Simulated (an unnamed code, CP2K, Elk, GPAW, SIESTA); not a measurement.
# As: programs and potentials compared

```
As
1.0
     2.70368    0.00000    0.00000
     0.00000    2.70368    0.00000
     0.00000    0.00000    2.70368
As
1
Direct
  0.50000 0.50000 0.50000
```

This isn't the form of As at room conditions, which is rhombohedral.

Alike in all runs: task equation of state; functional LDA; k mesh 10 × 10 × 10; occupations fermi-dirac, width 0.05 eV; no spin polarisation; no spin-orbit coupling. LDA stands for any of its common fits.

```
                                                                                   program and potentials  plane-wave cutoff (eV)         notes  equilibrium volume (Å³/atom)  bulk modulus (GPa)
                                                          unnamed, all-electron LAPW, scalar-relativistic                       -             -                         19.06                94.5
SIESTA, files PseudoDojo sr-lda-0.4.1-standard, DZP (energy shift 0.003 Ry; two zetas on semicore shells)                       -  atomic basis                         19.66                85.5
                                                                    Elk, all-electron APW+lo, large basis                       -             -                         19.06                94.6
                               GPAW, the program's PAW data sets (release 1.2.1) made for this functional                     600             -                         19.09                95.5
                                           CP2K, GTH_POTENTIALS As GTH-PADE-q5; TZVP-MOLOPT-PBE-GTH basis                       -  atomic basis                         19.07                93.0
```

The equilibrium volume spans 19.06 (unnamed code, all-electron LAPW, scalar-relativistic) to 19.66 Å³/atom (SIESTA, files PseudoDojo sr-lda-0.4.1-standard, DZP (energy shift 0.003 Ry; two zetas on semicore shells)), with all-electron results at 19.06. The bulk modulus spans 85.5 (SIESTA, files PseudoDojo sr-lda-0.4.1-standard, DZP (energy shift 0.003 Ry; two zetas on semicore shells)) to 95.5 GPa (GPAW, the program's PAW data sets (release 1.2.1) made for this functional), with all-electron results at 94.5 to 94.6. The bulk modulus of SIESTA, files PseudoDojo sr-lda-0.4.1-standard, DZP (energy shift 0.003 Ry; two zetas on semicore shells) lies far from the others; the cause wasn't traced. Rows in atomic bases carry the error of their basis and grid, which can be large.

The functional is the same throughout but for its coding, so the spread measures potentials, basis and numerics; runs on potential files found faulty are left out.

Wall-clock times: LDA equation of state in the unnamed code, 25 s on one thread, on Arm Neoverse V2. Each time covers all that its run computed. The hosts were shared with other jobs. The unnamed code was a development build.
